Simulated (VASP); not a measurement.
CaF2:

```
CELL_PARAMETERS angstrom
3.74957 0.00000 0.00000
0.00000 3.74957 0.00000
0.00000 0.00000 3.02289
ATOMIC_POSITIONS crystal
Ca 0.00000 0.00000 0.50000
F 0.50000 0.00000 0.00000
F 0.00000 0.50000 0.00000
```

The cell comes from a database or a generator and needn't be the stable form of this composition.

| Property | Result |
| --- | --- |
| Program | VASP 6.6.1 |
| Task | single point |
| Functional | r2SCAN |
| Potentials or basis | VASP PAW PBE potentials, release 64 (Ca_sv, F) |
| Cutoff | 900 eV |
| k mesh | 10 × 10 × 13 |
| Occupations | gaussian, width 0.05 eV |
| Spin | no spin polarisation |

On this cell: pressure -2.6 GPa; largest force under 0.003 eV/Å; band gap on the k mesh 5.81 eV, indirect (least direct gap 6.40 eV).

The same run follows on a disturbed copy (grid = ENCUT=900 k=10x10x13 ISMEAR=0 SIGMA=0.05 PREC=Accurate EDIFF=1e-08 LREAL=False ADDGRID=False LASPH=True; atoms moved at random, drawn with an rms of 0.1 Å):

```
Ca F
1.0
     3.74957    0.00000    0.00000
     0.00000    3.74957    0.00000
     0.00000    0.00000    3.02289
Ca F
1 2
Direct
  0.01620 0.98598 0.48078
  0.49681 0.01137 0.01988
  0.00484 0.51746 0.01239
```

Question: What does the disturbed cell give?

Answer: The energy moves by +16.7 meV/atom; pressure -1.4 GPa; largest force 0.608 eV/Å; band gap on the k mesh 5.96 eV, indirect (least direct gap 6.56 eV).

Forces on the atoms (eV/Å):
```
Ca  -0.218  0.375  0.426
F    0.278 -0.006 -0.204
F   -0.060 -0.369 -0.222
```

Stress tensor (GPa, compression positive):
```
-1.67  0.15 -0.66
 0.15 -1.24  0.85
-0.66  0.85 -1.37
```

Caveats: the PAW data sets were made with another functional, which shifts forces and pressure a little; an odd mesh through Γ misses points on the zone boundary, where band edges often lie.

Time and hardware: of two timed runs behind this (r2SCAN single point; inputs of 3 atoms), the shorter took 9.6 min of wall time and the longer 49 min, on one MPI rank of Intel Xeon Platinum 8488C (Sapphire Rapids). Launch command: `mpirun -np 1 vasp_std > vasp.out`. The hosts were shared, so the times are rough.
